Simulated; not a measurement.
# MgZnO2: the band gap up the ladder of functionals

One table from this session's results is given with a row withheld; the runs are named, their logs left out.

The runs shown are made with an electronic-structure code. PAW datasets, plane waves. Calculated at 0 K for a non-magnetic cell.

## The structure to begin with

The cell was relaxed beforehand with r2SCAN.

The symmetry is R-3m (No. 166, trigonal); a = 3.001 Å, c = 14.625 Å in the conventional setting, 9.50 Å³ an atom. Near Mg stand 6 O at 2.10 Å; near Zn stand 6 O at 2.14 Å; near O stand 3 Mg at 2.10 Å and 3 Zn at 2.14 Å.

Structure file:

Space group R-3m:H (No. 166). a = 3.001 Å, b = 3.001 Å, c = 14.625 Å, α = 90.00°, β = 90.00°, γ = 120.00°
```
atom  site  symmetry       x       y       z
  Mg    3a       -3m  0.0000  0.0000  0.0000
  Zn    3b       -3m  0.6667  0.3333  0.8333
   O    6c        3m  0.3333  0.6667  0.9189
```

The first run:

input.yaml

```yaml
crystal:
  lattice:
    - [1.5003450122, 0.8662245967, 4.8749659892]
    - [-1.5003450122, 0.8662245967, 4.8749659892]
    - [0.0, -1.7324491933, 4.8749659892]
  atoms:
    - { symbol: Mg, position: [0.0, 0.0, 0.0] }
    - { symbol: Zn, position: [0.5, 0.5, 0.5] }
    - { symbol: O, position: [0.2522540991, 0.2522540991, 0.2522540991] }
    - { symbol: O, position: [0.7477459009, 0.7477459009, 0.7477459009] }
kpoints:
  mp_grid: { grid: [10, 10, 10] }
  band_path:
    path:
      - [[0.0, 0.0, 0.0], [0.5, 0.5, 0.5], [0.8122845700707, 0.1877154299293, 0.5]]
      - [[0.5, -0.1877154299293, 0.1877154299293], [0.5, 1.277600214417e-16, 2.174153205962e-17], [0.0, 0.0, 0.0], [0.3438577149646, -0.3438577149646, 2.15348554153e-17]]
      - [[0.6561422850354, 1.848410499621e-16, 0.3438577149646], [0.5, 1.141620570407e-16, 0.5], [0.0, 0.0, 0.0]]
    npoints: 10
hamiltonian:
  xc: pbe
scf:
  occupations: { method: fermi_dirac, width: 0.02 }
  n_extra_bands: 5
output:
  forces: true
  stress: true
  eigenvalues: true
```

Command:

```bash
dft run input.yaml --threads 2 --pin off --max-ram 2211MiB --backend cpu --events-out ev --progress --plain --runs-dir out
```

Steps of the session up to this table: PBE bands along the symmetry lines; Single point with r2SCAN; HSE06 at the same geometry; PBE0 at the same geometry; LDA at the same geometry; DDH-PBE0; Hartree-Fock; r2SCAN0 at the same geometry.

One of the session's tables, all rows but one given; the rest of the session is left out.

| level | gap (eV) |
| --- | --- |
| PBE | 2.68 |
| r2SCAN | 3.38 |
| HSE06 | ? |
| PBE0 | 5.19 |
| LDA | 2.63 |
| DDH-PBE0 | 5.17 |
| Hartree-Fock | 13.76 |
| r2SCAN0 | 5.71 |

Estimate the missing values for HSE06.

The run gave: gap (eV): 4.47. In the column «gap (eV)» it lies between r2SCAN (3.38) and DDH-PBE0 (5.17).

Meshes: PBE 10×10×10, r2SCAN 10×10×10, HSE06 6×6×6, PBE0 6×6×6, LDA 10×10×10, DDH-PBE0 6×6×6, Hartree-Fock 6×6×6, r2SCAN0 6×6×6

PBE reaches 60 % of the HSE06 value, and r2SCAN 76 %. PBE0 lies 0.72 eV above HSE06, which differs from it by screening the long-range exchange.

Caveats from the session: Warnings in the runs' records: stress exchange threshold loose, stress scf threshold loose.

Run times: 8 timed runs behind this (inputs of 4 atoms) took 1.1 to 59 s of wall time each (median 36 s), on 2 threads of AMD EPYC 9R45 (Zen 5). Among them: LDA single point, 1.1 s; PBE band structure, 1.2 s; r2SCAN single point, 2.3 s; HSE06 single point, 36 s; PBE0 single point, 37 s; r2SCAN0 single point, 59 s. Each time covers all that its run computed. The hosts were shared, and the program was a development build.
